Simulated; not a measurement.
The calculation used DFT, PBEsol, PAW with the program's default frozen-core files, scalar-relativistic.

Fixed geometries (conventional cell, sites, source; prototypes and MP cells may be hypothetical) and settings:

InPt3: Pm-3m, a = 3.99 Å, b = 3.99 Å, c = 3.99 Å, α = 90.00°, β = 90.00°, γ = 90.00°; In 1a (0.000 0.000 0.000), Pt 3c (0.500 0.500 0.000); COD 9009698, reported; 10×10×10 k mesh, smearing 0.05 eV, no spin
InAg3: Pm-3m, a = 4.14 Å, b = 4.14 Å, c = 4.14 Å, α = 90.00°, β = 90.00°, γ = 90.00°; In 1a (0.000 0.000 0.000), Ag 3c (0.000 0.500 0.500); COD 1510013, reported; 9×9×9 k mesh, smearing 0.05 eV, no spin
YIn3: Pm-3m, a = 4.60 Å, b = 4.60 Å, c = 4.60 Å, α = 90.00°, β = 90.00°, γ = 90.00°; Y 1a (0.000 0.000 0.000), In 3c (0.000 0.500 0.500); COD 1539399, reported; 8×8×8 k mesh, smearing 0.08 eV, no spin
La3In: Pm-3m, a = 5.09 Å, b = 5.09 Å, c = 5.09 Å, α = 90.00°, β = 90.00°, γ = 90.00°; La 3c (0.000 0.500 0.500), In 1a (0.000 0.000 0.000); COD 1538828, reported; 7×7×7 k mesh, smearing 0.05 eV, no spin

Semilocal functionals give too small gaps and can close them; gaps under 0.4 eV may also close off the mesh.

Spin–orbit coupling is left out, though it moves levels of the heavy atoms by tenths of an eV or more.

**Question.** Order by the Bader charge on In, lowest value first.
A. La3In (Pm-3m)
B. InAg3 (Pm-3m)
C. YIn3 (Pm-3m)
D. InPt3 (Pm-3m)

**Answer.** A (-1.38 e), C (-0.44 e), B (+0.49 e), D (+1.05 e).

Cost: 4 timed runs behind this (inputs of 4 atoms) took 23 to 32 s of wall time each, on one thread of Arm Neoverse V1 or Arm Neoverse V2. Launch command: `dft run input.yaml --threads 1 --pin off --max-ram 4096MiB --backend cpu --events-out ev --progress --plain --runs-dir out`. The hosts were shared, and the program was a development build.
